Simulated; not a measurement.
## Generalised stacking fault in YAl$_{3}$

Theory: DFT PBEsol, scalar-relativistic, plane waves, PAW. Cutoff 420 eV, Γ-centred 11×11×4 k-points, Gaussian smearing of 0.15 eV. No spin polarisation. Energies are free energies at this smearing, counted from the undisturbed cell; pressure is positive in compression.

Zero of the scan (relaxed at this level; it needn't be the usual structure):

```
Y Al
1.0
     0.00000   -4.21952    0.00000
     0.00000    0.00000   -4.21952
    12.65857    0.00000    0.00000
Y Al
3 9
Direct
  0.00000 0.00000 0.24998
  0.00000 0.00000 0.58332
  0.00000 0.00000 0.91665
  0.50000 0.50000 0.91665
  0.50000 0.50000 0.24998
  0.50000 0.50000 0.58332
  0.50000 0.00000 0.08332
  0.50000 0.00000 0.41665
  0.50000 0.00000 0.74998
  0.00000 0.50000 0.08332
  0.00000 0.50000 0.41665
  0.00000 0.50000 0.74998
```

The cut lies on the cell's a–b face, a (1 0 0) plane (indices in the standard cell, whose axes needn't be the Cartesian ones shown) of area 17.80 Å², between layers 2.11 Å apart. Vector c is tilted by f times 1·a + 0·b (length 4.220 Å) with the atoms' Cartesian places fixed: one unrelaxed fault a cell. The cell is metallic on the mesh throughout.

```csv
f,γ (mJ/m²),"shear traction, the slope of γ along the slip (GPa)"
0.0000,0,0.0
0.1000,?,?
0.2000,1237,29.8
0.3000,2721,38.3
0.4000,4199,28.0
0.5000,4825,0.0
```

By symmetry 0.6000 repeats 0.4000, 0.8000 repeats 0.2000, 0.7000 repeats 0.3000, 0.9000 repeats 0.1000 in energy; the slope of the energy along the path changes sign there.

Problem. Give the withheld values.

Solution. γ (mJ/m²) at f = 0.1000: 298; shear traction, the slope of γ along the slip (GPa) at f = 0.1000: 14.4.

Cost: 6 runs of about 11 core-minutes in all, on AMD EPYC 7R43 (Zen 3) (shared hosts).